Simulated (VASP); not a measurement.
# W8S15 (a cell with a defect) in VASP: a series of runs

One crystal, W8S15 (a cell with a defect), is run at these levels: PBEsol, LDA; tasks: relaxation of the atoms, single point.

Everything below comes from runs of VASP 6.6.1. Logs are shortened: lines on timing, memory, paths and dates and some standing lists are left out, and cuts for length are marked.

## (1) Starting point

The cell holds a defect, 23 atoms: a = 6.306 Å, b = 6.306 Å, c = 12.323 Å, α = 90.00°, β = 90.00°, γ = 120.00°.

## (2) Relaxation of the atoms, PBEsol, collinear spin, ferromagnetic start (atoms moved at random, drawn with an rms of 0.05 Å)

Contents of INCAR:

```
PREC = Accurate ; ENCUT = 350
EDIFF = 1E-5 ; ISMEAR = 0
SIGMA = 0.03 ; LREAL = Auto
LASPH = True ; NELM = 120
ALGO = Normal ; ISIF = 2
LWAVE = False ; LCHARG = False
ISPIN = 2 ; MAGMOM = 0 0 0 0 1 1 1 0 0 0 0 0 0 0 0 0 0 0 0 0 0 0 0
LORBIT = 11 ; NUPDOWN = 3
LMAXMIX = 4 ; GGA = PS
IBRION = 2 ; NSW = 60
EDIFFG = -0.03 ; NELECT = 203.0
ISYM = 0 ; KPAR = 4
```

Contents of KPOINTS:

```
Automatic mesh
0
Gamma
  3 3 2
```

Contents of POSCAR:

```
W8S15
1.0
    6.3064000000      0.0000000000      0.0000000000
   -3.1532000000      5.4615026064      0.0000000000
    0.0000000000      0.0000000000     12.3230000000
W S
8 15
Direct
    0.1739680000      0.3382660000      0.2537010000
    0.1650400000      0.8328900000      0.2507860000
    0.6625940000      0.3254040000      0.2505800000
    0.6648800000      0.8320310000      0.2458820000
    0.3260850000      0.1649300000      0.7468340000
    0.3358740000      0.6701100000      0.7510660000
    0.8422530000      0.1751390000      0.7534410000
    0.8221030000      0.6583370000      0.7509120000
    0.1626640000      0.8346920000      0.6252120000
    0.6659480000      0.3262050000      0.6224680000
    0.6678760000      0.8349800000      0.6226010000
    0.3308350000      0.1545790000      0.1222790000
    0.3232440000      0.6609930000      0.1237070000
    0.8392000000      0.1739420000      0.1197810000
    0.8407850000      0.6716840000      0.1206990000
    0.1671980000      0.3330270000      0.8790730000
    0.1638730000      0.8383230000      0.8764590000
    0.6662740000      0.3331410000      0.8777070000
    0.6683440000      0.8324130000      0.8773910000
    0.3327610000      0.1659960000      0.3775670000
    0.3361530000      0.6722560000      0.3802060000
    0.8271250000      0.1748010000      0.3803310000
    0.8259900000      0.6578440000      0.3820620000
```

Potentials or basis: VASP PAW PBE potentials, release 64 (W_sv, S).

Run with:

```console
$ cat potpaw_PBE.64/W_sv/POTCAR potpaw_PBE.64/S/POTCAR > POTCAR
$ mpirun -np 4 vasp_std > vasp.out
```

OUTCAR:

```text
PREC = Accurate
   ENCUT = 350
   EDIFF = 1E-5
   ISMEAR = 0
   LREAL = Auto
   LASPH = True
   NELM = 120
   ISIF = 2
   ISPIN = 2
   LORBIT = 11
   NUPDOWN = 3
   GGA = PS
   IBRION = 2
   NSW = 60
   EDIFFG = -0.03
   NELECT = 203.0
   ISYM = 0

 ion  position               nearest neighbor table
   1  0.174  0.338  0.254-  20 2.37  13 2.38  21 2.40  22 2.46  14 2.46  12 2.47   4 3.11   3 3.12
                             2 3.15   2 3.16   3 3.19   4 3.20
   2  0.165  0.833  0.251-  12 2.37  13 2.39  15 2.39  20 2.40  21 2.41  23 2.46   3 3.12   1 3.15
                             4 3.15   4 3.16   1 3.16   3 3.18
   3  0.663  0.325  0.251-  22 2.35  20 2.39  12 2.40  14 2.41  23 2.43  15 2.48   4 3.12   2 3.12
                             1 3.12   2 3.18   1 3.19   4 3.19
   4  0.665  0.832  0.246-  13 2.40  15 2.40  14 2.43  21 2.44  23 2.48  22 2.50   1 3.11   3 3.12
                             2 3.15   2 3.16   3 3.19   1 3.20
   5  0.326  0.165  0.747-   9 2.35  17 2.39  10 2.41  16 2.42  18 2.46   7 3.09   8 3.12   6 3.15
                             6 3.16   8 3.19   7 3.22
   6  0.336  0.670  0.751-  19 2.39  11 2.41   9 2.41  17 2.42  16 2.42   8 3.10   7 3.12   5 3.15
                             5 3.16   7 3.19   8 3.20
   7  0.842  0.175  0.753-  16 2.36  18 2.38  10 2.41  19 2.42  11 2.46   5 3.09   8 3.11   6 3.12
                             6 3.19   8 3.20   5 3.22
   8  0.822  0.658  0.751-  18 2.37  19 2.37  11 2.40  10 2.41   9 2.42  17 2.43   6 3.10   7 3.11
                             5 3.12   5 3.19   7 3.20   6 3.20
   9  0.163  0.835  0.625-   5 2.35   6 2.41   8 2.42
  10  0.666  0.326  0.622-   5 2.41   8 2.41   7 2.41
  11  0.668  0.835  0.623-   8 2.40   6 2.41   7 2.46
  12  0.331  0.155  0.122-   2 2.37   3 2.40   1 2.47
  13  0.323  0.661  0.124-   1 2.38   2 2.39   4 2.40
  14  0.839  0.174  0.120-   3 2.41   4 2.43   1 2.46
  15  0.841  0.672  0.121-   2 2.39   4 2.40   3 2.48
  16  0.167  0.333  0.879-   7 2.36   5 2.42   6 2.42
  17  0.164  0.838  0.876-   5 2.39   6 2.42   8 2.43
  18  0.666  0.333  0.878-   8 2.37   7 2.38   5 2.46
  19  0.668  0.832  0.877-   8 2.37   6 2.39   7 2.42
  20  0.333  0.166  0.378-   1 2.37   3 2.39   2 2.40
  21  0.336  0.672  0.380-   1 2.40   2 2.41   4 2.44
  22  0.827  0.175  0.380-   3 2.35   1 2.46   4 2.50
  23  0.826  0.658  0.382-   3 2.43   2 2.46   4 2.48

IMPORTANT INFORMATION: All symmetrisations will be switched off!
NOSYMM: (Re-)initialisation of all symmetry stuff for point group C_1.

----------------------------------------------------------------------------------------

                                     Primitive cell

  volume of cell :     424.4339

  direct lattice vectors                    reciprocal lattice vectors
     6.306400000  0.000000000  0.000000000     0.158569073  0.091549897  0.000000000
    -3.153200000  5.461502606  0.000000000     0.000000000  0.183099794  0.000000000
     0.000000000  0.000000000 12.323000000     0.000000000  0.000000000  0.081149071

  length of vectors
     6.306400000  6.306400000 12.323000000     0.183099794  0.183099794  0.081149071

  position of ions in fractional coordinates (direct lattice)
     0.173968000  0.338266000  0.253701000
     0.165040000  0.832890000  0.250786000
     0.662594000  0.325404000  0.250580000
     0.664880000  0.832031000  0.245882000
     0.326085000  0.164930000  0.746834000
     0.335874000  0.670110000  0.751066000
[... 15 lines left out ...]
     0.827125000  0.174801000  0.380331000
     0.825990000  0.657844000  0.382062000

  ion indices of the primitive-cell ions
   primitive index   ion index
                 1           1
                 2           2
                 3           3
                 4           4
                 5           5
                 6           6
[... 15 lines left out ...]
                22          22
                23          23

----------------------------------------------------------------------------------------

 KPOINTS: Automatic mesh

Automatic generation of k-mesh.
 Grid dimensions read from file:
 generate k-points for:    3    3    2

 Generating k-lattice:

  Cartesian coordinates                     Fractional coordinates (reciprocal lattice)
     0.052856358  0.030516632  0.000000000     0.333333333  0.000000000  0.000000000
     0.000000000  0.061033265  0.000000000     0.000000000  0.333333333  0.000000000
     0.000000000  0.000000000  0.040574535     0.000000000  0.000000000  0.500000000

  Length of vectors
     0.061033265  0.061033265  0.040574535

[... 46 lines left out ...]
   POTIM  = 0.5000    time-step for ionic-motion
   TEBEG  =    0.0;   TEEND  =   0.0 temperature during run
   PSTRESS=    0.0 pullay stress
   NELECT =     203.0000    total number of electrons
   NUPDOWN=       3.0000    fix difference up-down
   EMIN   =  10.00;   EMAX   =-10.00  energy-range for DOS
   EFERMI =   0.00;   METHOD = LEGACY
   ISMEAR =     0;   SIGMA  =   0.03  broadening in eV -4-tet -1-fermi 0-gaus
   EFERMI_NEDOS =   21; number of points for ismear=-14 and -15
   IALGO  =     38    algorithm
   IMIX   =      4    mixing-type and parameters
     AMIX     =   0.40;   BMIX     =  1.00
     AMIX_MAG =   1.60;   BMIX_MAG =  1.00
  volume/ion in A,a.u.               =      18.45       124.53
  Fermi-wavevector in a.u.,A,eV,Ry     =   1.280276  2.419370 22.301386  1.639106
  Thomas-Fermi vector in A             =   2.412713
   LORBIT       =     11    0 simple, 1 ext, 2 COOP (PROOUT), +10 PAW based schemes
   GGA     = PS    functional components
   LHFCALC =     F    Hartree Fock is set to
   AEXX    =    0.0000 exact exchange contribution
   IVDW    =     0    specifies the selected vdW correction
   LEPSILON=     F    determine dielectric tensor
   LRPA    =     F    only Hartree local field effects (RPA)
 conjugate gradient relaxation of ions
 spin polarized calculation
 Gauss-broadening in eV      SIGMA  =   0.03
  energy-cutoff  :      350.00
  volume of cell :      424.43
 maximum number of plane-waves:      6374
 NGX is ok and might be reduce to    40
   NGX = 19   NGY = 19   NGZ = 37

--------------------------------------- Ionic step        1  -------------------------------------------

 number of electron     203.0000003 magnetization       3.0000000

 Free energy of the ion-electron system (eV)
  ---------------------------------------------------
  ext. energy  EPLUGINS =         0.00000000
  ---------------------------------------------------
  free energy    TOTEN  =      -185.18323422 eV

  energy without entropy =     -185.17888984  energy(sigma->0) =     -185.18106203

------------------------ aborting loop because EDIFF is reached ----------------------------------------

  FORCE on cell =-STRESS in cart. coord.  units (eV):
  Direction    XX          YY          ZZ          XY          YZ          ZX
  --------------------------------------------------------------------------------------
  -------------------------------------------------------------------------------------
  Total        3.7585189      4.0514162      7.1459333     -0.6444449     -0.5764556      1.5996321
  in kB       14.1878702     15.2935160     26.9748747     -2.4326873     -2.1760373      6.0383819
  external PRESSURE =      18.8187536 kB  Pullay stress =       0.0000000 kB
[... 152 lines left out ...]
  FREE ENERGIE OF THE ION-ELECTRON SYSTEM (eV)
  ---------------------------------------------------
  free  energy   TOTEN  =      -185.5315391819 eV

  energy  without entropy=     -185.5257960230  energy(sigma->0) =     -185.52866760

[... ionic steps 4 to 11 ...]

--------------------------------------- Ionic step       12  -------------------------------------------

 number of electron     203.0000012 magnetization       3.0000000

------------------------ aborting loop because EDIFF is reached ----------------------------------------
[... 109 lines left out ...]
--------------------------------------- Ionic step       14  -------------------------------------------

 number of electron     203.0000013 magnetization       3.0000000

 Free energy of the ion-electron system (eV)
  ---------------------------------------------------
  ext. energy  EPLUGINS =         0.00000000
  ---------------------------------------------------
  free energy    TOTEN  =      -185.61697489 eV

  energy without entropy =     -185.61219312  energy(sigma->0) =     -185.61458400

 E-fermi :   6.7294     XC(G=0): -10.9323

 val. band max:        7.9642223409   @ k =  -0.3333   0.3333   0.5000
 cond. band min:       6.7409649319   @ k =   0.3333   0.3333   0.0000
 fundamental gap:     -1.2232574090
 Fermi energy:         7.9759740847

 spin component 1

 k-point     1 :       0.0000    0.0000    0.0000
  band No.  band energies     occupation
      1     -67.7750      1.00000
      2     -67.7592      1.00000
      3     -67.7584      1.00000
      4     -67.7260      1.00000
      5     -67.3225      1.00000
      6     -67.1157      1.00000
[... 1149 lines left out ...]
    112       8.9714      0.00000
    113       9.0210      0.00000
 Fermi energy:         6.7293615279

 spin component 2

 k-point     1 :       0.0000    0.0000    0.0000
  band No.  band energies     occupation
      1     -67.7543      1.00000
      2     -67.7390      1.00000
      3     -67.7381      1.00000
      4     -67.6814      1.00000
      5     -67.3217      1.00000
      6     -66.8740      1.00000
[... 1149 lines left out ...]
    112       9.0227      0.00000
    113       9.0649      0.00000
 [bands above 113 left out]

------------------------ aborting loop because EDIFF is reached ----------------------------------------

  FORCE on cell =-STRESS in cart. coord.  units (eV):
  Direction    XX          YY          ZZ          XY          YZ          ZX
  --------------------------------------------------------------------------------------
  -------------------------------------------------------------------------------------
  Total        7.2365688      7.2884209     12.7732338      0.0006589      0.0103933     -0.0087732
  in kB       27.3170106     27.5127448     48.2171279      0.0024873      0.0392332     -0.0331175
  external PRESSURE =      34.3489611 kB  Pullay stress =       0.0000000 kB
[... 38 lines left out ...]
  FREE ENERGIE OF THE ION-ELECTRON SYSTEM (eV)
  ---------------------------------------------------
  free  energy   TOTEN  =      -185.6169748852 eV

  energy  without entropy=     -185.6121931194  energy(sigma->0) =     -185.61458400

 reached required accuracy - stopping structural energy minimisation

 total charge

# of ion       s       p       d       tot
------------------------------------------
    1        2.325   6.336   3.447  12.108
    2        2.328   6.338   3.441  12.106
    3        2.328   6.338   3.441  12.106
    4        2.328   6.337   3.440  12.105
    5        2.317   6.299   3.444  12.060
    6        2.317   6.299   3.444  12.060
[... 15 lines left out ...]
   22        1.355   2.356   0.000   3.710
   23        1.355   2.352   0.000   3.708
--------------------------------------------------
tot         38.860  85.958  27.524 152.342

 magnetization (x)

# of ion       s       p       d       tot
------------------------------------------
    1        0.002   0.001   0.092   0.095
    2        0.003   0.000   0.040   0.044
    3        0.003   0.000   0.040   0.044
    4        0.003   0.000   0.040   0.044
    5        0.014   0.022   0.502   0.538
    6        0.014   0.022   0.504   0.540
[... 15 lines left out ...]
   22        0.001   0.004   0.000   0.005
   23        0.001   0.002   0.000   0.003
--------------------------------------------------
tot          0.072   0.267   1.719   2.058
```

It took 43 min on 4 MPI ranks of Intel Xeon Platinum 8259CL at 2.50GHz (Skylake/Cascade Lake), shared host; peak memory 0.71 GiB.

Results:

```yaml
Free_energy: -185.6170 eV
Energy_gained_by_relaxing: 18.9 meV/atom
Ionic_steps: 14
Largest_force_after_relaxing: 0.019 eV/Å
Net_moment: 3.00 μB per cell
Site_moments: W +0.10, +0.04, +0.54, +0.00; S +0.03, +0.01, +0.02, +0.00 μB
Valence_electrons_inside_the_program's_atomic_spheres: W 12.11, 12.06, 12.08; S 3.71, 3.72
```

Forces in eV/Å, atoms in the order of the input:
```
W   -0.007 -0.004 -0.002
W    0.001  0.004 -0.010
W    0.006  0.011 -0.009
W   -0.003 -0.002 -0.006
W   -0.002  0.000  0.010
W    0.009 -0.004  0.010
W   -0.014  0.012 -0.003
W    0.004 -0.002  0.016
S    0.002  0.002  0.003
S    0.003 -0.001 -0.007
S   -0.005 -0.002 -0.001
S   -0.006 -0.001  0.004
S   -0.006 -0.001  0.009
S    0.008 -0.003 -0.004
S    0.008 -0.001  0.001
S    0.005 -0.001  0.002
S    0.000 -0.001 -0.007
S    0.006  0.003  0.006
S   -0.004 -0.008  0.001
S    0.005  0.009  0.006
S    0.001  0.002  0.001
S   -0.004 -0.007 -0.010
S   -0.006 -0.004 -0.010
```

The path:
```
step  energy change (eV)  largest force (eV/Å)  pressure (GPa)
   1              0.0000                1.4084            1.88
   2             -0.3335                0.7109            2.97
   3             -0.3483                0.4652            2.70
   4             -0.4068                0.2661            3.26
   5             -0.4096                0.3190            3.41
   6             -0.4235                0.1934            3.59
   7             -0.4236                0.2057            3.61
   8             -0.4300                0.1167            3.52
   9             -0.4303                0.1247            3.51
  10             -0.4331                0.0722            3.43
  11             -0.4331                0.0697            3.43
  12             -0.4335                0.0434            3.43
  13             -0.4335                0.0318            3.43
  14             -0.4337                0.0190            3.43
```

Final structure:
```
W S
1.0
     6.30640    0.00000    0.00000
    -3.15320    5.46150    0.00000
     0.00000    0.00000   12.32300
W S
8 15
Direct
  0.16589 0.33291 0.25017
  0.16329 0.83145 0.25055
  0.66675 0.33519 0.25065
  0.66713 0.83182 0.25063
  0.33292 0.16576 0.75154
  0.33319 0.66876 0.75159
  0.83073 0.16563 0.75161
  0.83231 0.66686 0.75084
  0.16576 0.83349 0.62345
  0.66548 0.33304 0.62364
  0.66557 0.83354 0.62349
  0.33281 0.16570 0.12352
  0.33306 0.66700 0.12350
  0.83164 0.16602 0.12361
  0.83222 0.66612 0.12303
  0.16574 0.33362 0.87438
  0.16662 0.83404 0.87800
  0.66497 0.33224 0.87783
  0.66521 0.83405 0.87798
  0.33232 0.16564 0.37735
  0.33273 0.66661 0.37737
  0.83221 0.16625 0.37746
  0.83252 0.66623 0.37855
```

Caveat: the k mesh is coarse (spacing up to 0.38 Å⁻¹), so the values aren't converged; the cell is charged against a uniform background, so pressure and absolute levels hang on convention; the PAW data sets were made with another functional, which shifts forces and pressure a little; the total moment is fixed, so each spin has its own Fermi level. The run has no spin-orbit coupling, so splittings on W are missing.

[end of part 1 of 2]
